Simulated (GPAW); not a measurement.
A run of GPAW 26.7.0:

File run.py:

```python
from ase import Atoms
from ase.eos import EquationOfState
from ase.io import Trajectory
from ase.units import GPa
from gpaw import GPAW, PW

atoms = Atoms(['Au', 'Cs'],
              cell=[[4.258, 0.0, 0.0],
                    [0.0, 4.258, 0.0],
                    [0.0, 0.0, 4.258]],
              scaled_positions=[[0.0, 0.0, 0.0],
                                [0.5, 0.5, 0.5]],
              pbc=True)

traj = Trajectory('eos.traj', 'w')
volumes, energies = [], []
for x in [0.94, 0.96, 0.98, 1.0, 1.02, 1.04, 1.06]:
    a = atoms.copy()
    a.set_cell(atoms.cell * x**(1 / 3), scale_atoms=True)
    calc = GPAW(mode=PW(600),
                xc='LDA',
                kpts={'size': (6, 6, 6), 'gamma': True},
                occupations={'name': 'fermi-dirac', 'width': 0.05},
                nbands=20,
                convergence={'density': 1e-05, 'energy': 1e-05},
                maxiter=150,
                txt=f'eos-{x:.2f}.txt')
    a.calc = calc
    energies.append(a.get_potential_energy(force_consistent=True))
    volumes.append(a.get_volume())
    p = -a.get_stress()[:3].mean() / GPa
    calc.write(f'eos-{x:.2f}.gpw')
    traj.write(a)
    print(f'{x:.2f} {volumes[-1]:10.4f} A^3 {energies[-1]:14.6f} eV {p:9.3f} GPa', flush=True)

v0, e0, B = EquationOfState(volumes, energies, eos='birchmurnaghan').fit()
print(f'V0 = {v0:.4f} A^3, E0 = {e0:.6f} eV, B0 = {B / GPa:.2f} GPa')
```

Potentials or basis: the program's PAW data sets (release 1.2.1) made for this functional, pw.

The run is started by

```sh
$ OMP_NUM_THREADS=1 python run.py
```

Hardware: 1 thread of Intel(R) Xeon(R) Processor @ 2.50GHz (Skylake/Cascade Lake) (shared host).

Question: Estimate the wall time of this run.

Answer: Run time: 2.5 min on 1 thread of Intel(R) Xeon(R) Processor @ 2.50GHz (Skylake/Cascade Lake), on a shared host, peak memory 0.25 GiB. Counts: scf iterations 70, plane waves 2469, bands 20, k points 20.
